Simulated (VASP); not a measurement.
**SrAs2Pd2: relaxation of cell and atoms with PBE+D3(BJ)**

SrAs2Pd2:

```
Sr As Pd
1.0
    -2.17952    2.17952    5.13185
     2.17952   -2.17952    5.13185
     2.17952    2.17952   -5.13185
Sr As Pd
1 2 2
Direct
  0.00000 0.00000 0.00000
  0.62255 0.62255 0.00000
  0.37745 0.37745 0.00000
  0.75000 0.25000 0.50000
  0.25000 0.75000 0.50000
```

The cell is a database's computed one.

- Program: VASP 6.6.1
- Task: relaxation of cell and atoms
- Functional: PBE
- Dispersion: D3(BJ)
- Potentials or basis: VASP PAW PBE potentials, release 64 (Sr_sv, As, Pd)
- Cutoff: 600 eV
- k mesh: 12 × 12 × 12
- Occupations: methfessel-paxton, width 0.1 eV
- Spin: no spin polarisation
- Further INCAR settings: ALGO = Normal; EDIFF = 1e-07; IBRION = 2; EDIFFG = -0.005; NSW = 90; ISIF = 3

```
Relaxed volume                         : 19.49 Å³/atom
Relaxed cell                           : a = 5.985 Å, b = 5.985 Å, c = 5.985 Å, α = 137.30°, β = 137.30°, γ = 61.98°
Space group after relaxing (to 0.05 Å) : I4/mmm (No. 139)
Energy gained by relaxing              : 0.0 meV/atom
Ionic steps                            : 3
Pressure after relaxing                : 0.0 GPa
Band gap on the k mesh                 : none (metal or under the smearing width)
Dispersion energy per atom             : -0.493 eV
```

Final structure:
```
Sr As Pd
1.0
    -2.17902    2.17902    5.13096
     2.17902   -2.17902    5.13096
     2.17902    2.17902   -5.13096
Sr As Pd
1 2 2
Cartesian
  0.0000 0.0000 0.0000
  0.0000 0.0000 6.3887
  0.0000 0.0000 3.8732
  0.0000 2.1790 2.5655
  2.1790 0.0000 2.5655
```

Levels at points of the mesh, in eV from the Fermi level:
```csv
k point,band 18,band 19,band 20,band 21,band 22,band 23
"(0.00, 0.00, 0.00)",-1.42,-1.31,0.52,0.52,0.74,2.03
"(0.50, 0.00, 0.00)",-1.90,-0.56,0.52,1.27,1.39,2.85
"(0.50, 0.50, 0.00)",-1.96,-1.29,-1.04,-0.77,0.99,3.95
"(0.50, 0.50, 0.50)",-1.31,-0.19,0.67,1.39,2.16,2.43
```

It took 5.2 min on 2 MPI ranks on Intel(R) Xeon(R) 6975P-C (Granite Rapids) (shared host), peak memory 0.73 GiB a rank.

Caveat: pairwise dispersion overbinds metals, which lowers pressure and volume.
